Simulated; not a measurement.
The system is TiRu.

```
Ru Ti
1.0
     3.06700    0.00000    0.00000
     0.00000    3.06700    0.00000
     0.00000    0.00000    3.06700
Ru Ti
1 1
Direct
  0.00000 0.00000 0.00000
  0.50000 0.50000 0.50000
```

Base run:

* Program: an electronic-structure code
* Functional: PBEsol
* Potentials or basis: all-electron LAPW, scalar-relativistic
* Cutoff: 270 eV (chosen from the basis error)
* Basis error allowed: 0.001 eV/atom
* k mesh: 9 × 9 × 9
* Occupations: gaussian, width 0.02 eV
* Spin: no spin polarisation

Its results: pressure -4.5 GPa.

Task: The run is repeated on the same cell with these changes: occupations from gaussian, width 0.02 eV to methfessel-paxton, width 0.1 eV; dispersion from none to D4. What comes out?

Result: Pressure -6.7 GPa.

Caveats: pairwise dispersion overbinds metals, which lowers pressure and volume (some runs).

Time and hardware: of two timed runs behind this (inputs of 2 atoms), the shorter took 19 s of wall time and the longer 27 s, on one thread of Intel Xeon at 2.5 GHz (Skylake/Cascade Lake). The hosts were shared, and the program was a development build.
